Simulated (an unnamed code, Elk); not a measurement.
CaS: functional and spin–orbit coupling in an all-electron code

```xyz
2
Lattice="0.0000 2.8430 2.8430 2.8430 0.0000 2.8430 2.8430 2.8430 0.0000" Properties=species:S:1:pos:R:3 pbc="T T T"
Ca    0.0000    0.0000    0.0000
S     2.8430    2.8430    2.8430
```

Atoms are numbered in the order listed.

The cell is COD entry 1011236, as deposited and not checked against the literature; nothing was relaxed. It is an old determination, and later ones may differ.

Method: DFT, PBE, all-electron APW+lo, Dirac cores, scalar-relativistic bands in Elk 11.2.3 with local patches.

The runs use a Γ-centred 8×8×8 k mesh, Fermi–Dirac smearing of 0.0272 eV, R·Kmax = 8 on the mean sphere radius, lmax = 10, no spin polarisation; local orbitals for empty d or f shells were added to the species files; the unnamed code's LAPW agrees with Elk's plain run of this crystal within 0.15 eV in the gap (where the two part, Elk's levels and gaps are left out).

Sphere radii are held at Ca 2.40, S 2.20 bohr in all runs.

| run | gap on the k mesh (eV) | sphere charge Ca1 (e) | sphere charge S2 (e) |
| --- | --- | --- | --- |
| base (PBE) | 2.35 | 18.173 | 14.595 |
| spin-orbit coupling on | 2.32 | 18.173 | 14.595 |
| TB-mBJ exchange potential | ? | 18.156 | ? |

Q: Fill in "gap on the k mesh (eV)" for the row "TB-mBJ exchange potential".

A: 3.32.

Q: What belongs in the row "TB-mBJ exchange potential", column "sphere charge S2 (e)"?

A: 14.704.

TB-mBJ is a potential without an energy functional, made for band gaps.

Wall time of the runs with 2 atoms in the input: unnamed code, 6.9 s on one thread of Intel Xeon Platinum 8488C (Sapphire Rapids). The hosts were shared with other jobs. The unnamed code was a development build.
